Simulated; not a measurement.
The system is ThTe.

```
Th Te
1.0
     3.83800    0.00000    0.00000
     0.00000    3.83800    0.00000
     0.00000    0.00000    3.83800
Th Te
1 1
Direct
  0.50000 0.50000 0.50000
  0.00000 0.00000 0.00000
```

Base run:

```yaml
Program: an electronic-structure code
Functional: RPBE
Potentials_or_basis: built-in PAW
Cutoff: "420 eV (not typed: the program's choice for these potentials)"
k_mesh: 7 × 7 × 7
Occupations: fermi-dirac, width 0.05 eV
Spin: no spin polarisation
```

Its results: band gap on the k mesh none (metal or under the smearing width); pressure 2.7 GPa.

After a change of settings the same cell gave: band gap on the k mesh none (metal or under the smearing width); pressure -4.0 GPa. Which change was it?
A. functional from RPBE to r2SCAN; cutoff from 420 eV (not typed: the program's choice for these potentials) to 500 eV (not typed: the program's choice for these potentials)
B. functional from RPBE to LDA
C. functional from RPBE to PBEsol
D. functional from RPBE to BLYP

B.

LDA binds more tightly than RPBE, so the same cell stands under less pressure.

Caveats: spin-orbit coupling is left out, which moves the levels of the heavy elements; the PAW data sets come from PBE, with cores solved anew for the run's functional, which leaves a small shift of forces and pressure.

Runs at the PBE level aren't shown here.

Timing: 6 timed runs behind this (inputs of 2 atoms) needed 1.7 to 3.7 s of wall time each (median 2 s), on 2 threads of Arm Neoverse V2. Of these: PBEsol band structure, 1.7 s; BLYP band structure, 1.8 s; RPBE band structure, 1.8 s; LDA band structure, 2.2 s; r2SCAN band structure, 3.7 s. The times give a sense of scale, and aren't a controlled comparison. The hosts were shared, so the times are rough. The program was a development build.
